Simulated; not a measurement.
Structure: InGa3N4 (P3m1) from a database of computed structures, at its r2SCAN minimum. Space group P3m1 (No. 156), trigonal; a = 3.267 Å, c = 10.718 Å in the conventional setting, 12.38 Å³ an atom. Around In lie 4 N at 2.08–2.18 Å; around Ga lie 4 N at 1.92–1.98 Å; around Ga lie 4 N at 1.95–1.98 Å; around N lie 1 Ga at 1.92 Å and 3 In at 2.08 Å; around N lie 4 Ga at 1.95–1.98 Å; around N lie 3 Ga at 1.98 Å and 1 In at 2.18 Å.

```
In Ga N
1.0
     3.26691    0.00000    0.00000
    -1.63346    2.82923    0.00000
     0.00000    0.00000   10.71844
In Ga N
1 3 4
Direct
  0.00000 0.00000 0.99818
  0.66667 0.33333 0.25949
  0.66667 0.33333 0.73771
  0.00000 0.00000 0.49846
  0.66667 0.33333 0.08010
  0.66667 0.33333 0.55598
  0.00000 0.00000 0.31678
  0.00000 0.00000 0.79511
```

The questions ask for values computed with an electronic-structure code on this geometry. (Simulation; no magnetic order is allowed.)

(1) Is there a gap with PBE, and of what kind?

(2) How does the gap change from PBE to PBE+SOC (12×12×4)?

(3) Estimate the gap with r2SCAN on 12×12×4.

(4) Estimate the gap with HSE06 on 6×6×2.

Answers

(1) PBE gives a direct gap of 0.74 eV at Γ.

(2) With PBE+SOC the gap is 0.73 eV and direct, at Γ. The gap differs by -0.01 eV from PBE's.

(3) The r2SCAN gap is direct at Γ: 1.07 eV. The gap differs by +0.33 eV from PBE's.

(4) With HSE06 the gap is 1.86 eV and direct, at Γ. The gap differs by +1.12 eV from PBE's.

Only the levels marked +SOC include spin-orbit coupling.

The meshes of the hybrids are coarse, so their gaps aren't converged to the digits shown.

Timing: 6 timed runs behind this (inputs of 8 atoms) took 30 s to 5.1 min of wall time each (median 82 s), on 4 threads of Intel Xeon at 2.5 GHz (Skylake/Cascade Lake). Among them: PBE band structure, 30 s; r2SCAN single point, 42 s; PBE relaxation, 58 s; r2SCAN relaxation, 2 min; HSE06 single point, 5.1 min. Each time covers all that its run computed. The hosts were shared, so the times are rough. The program was a development build.
